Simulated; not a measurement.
Crystal: Bi.

```
Bi
1.0
     2.26750    1.30914    3.93800
    -2.26750    1.30914    3.93800
     0.00000   -2.61828    3.93800
Bi
2
Direct
  0.76600 0.76600 0.76600
  0.23400 0.23400 0.23400
```

Base run:

| Item | Value |
| --- | --- |
| Program | unnamed code |
| Functional | r2SCAN |
| Potentials or basis | all-electron LAPW, scalar-relativistic |
| Cutoff | 214 eV (chosen from the basis error) |
| Basis error allowed | 0.001 eV/atom |
| k mesh | 7 × 7 × 7 |
| Occupations | fermi-dirac, width 0.05 eV |
| Spin | no spin polarisation |

Its results: pressure 1.2 GPa; largest force 0.021 eV/Å.

Q: The run is repeated on the same cell with these changes: functional from r2SCAN to PBEsol. What comes out?

A: Pressure -0.3 GPa; largest force 0.131 eV/Å.

Timing: of two timed runs behind this, the shorter took 51 s of wall time and the longer 57 s, on one thread of Intel Xeon at 2.5 GHz (Skylake/Cascade Lake). Shared hosts; development build.
